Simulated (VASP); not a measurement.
Crystal: InCo3N.

```xyz
5
Lattice="3.8271 0.0000 0.0000 0.0000 3.8271 0.0000 0.0000 0.0000 3.8271" Properties=species:S:1:pos:R:3 pbc="T T T"
In    0.0000    0.0000    0.0000
Co    0.0000    1.9136    1.9136
Co    1.9136    0.0000    1.9136
Co    1.9136    1.9136    0.0000
N     1.9136    1.9136    1.9136
```

The cell comes from a database or a generator and needn't be the stable form of this composition.

Base run:

| Item | Value |
| --- | --- |
| Program | VASP 6.6.1 |
| Functional | PBEsol |
| Potentials or basis | VASP PAW PBE potentials, release 64 (In_d, Co, N) |
| Cutoff | 520 eV |
| k mesh | 5 × 5 × 5 |
| Occupations | fermi-dirac, width 0.05 eV |
| Spin | collinear spin, antiferromagnetic start |
| Starting moments | [0.0, 2.0, -2.0, 2.0, 0.0] μB |

Its results: band gap on the k mesh none (metal or under the smearing width); pressure -7.1 GPa; net moment -0.25 μB per cell; site moments In +0.00; Co +0.35, -0.94; N -0.01 μB.

**Question.** The run is repeated on the same cell with these changes: spin from collinear spin, antiferromagnetic start to collinear spin, random start; moments at the start from [0.0, 2.0, -2.0, 2.0, 0.0] to [0.0, -1.25, -2.14, 0.31, 0.0]. What comes out?

**Answer.** Band gap on the k mesh none (metal or under the smearing width); pressure -6.2 GPa; net moment -2.58 μB per cell; site moments In +0.05; Co -0.86; N -0.09 μB.

Caveats: the PAW data sets were made with another functional, which shifts forces and pressure a little.

Timing: of two timed runs behind this (PBEsol single point; inputs of 5 atoms), the shorter needed 68 s of wall time and the longer 2.6 min, on one MPI rank of AMD EPYC 9R45 (Zen 5). Launch command: `mpirun -np 1 vasp_std > vasp.out`. The hosts were shared with other jobs.
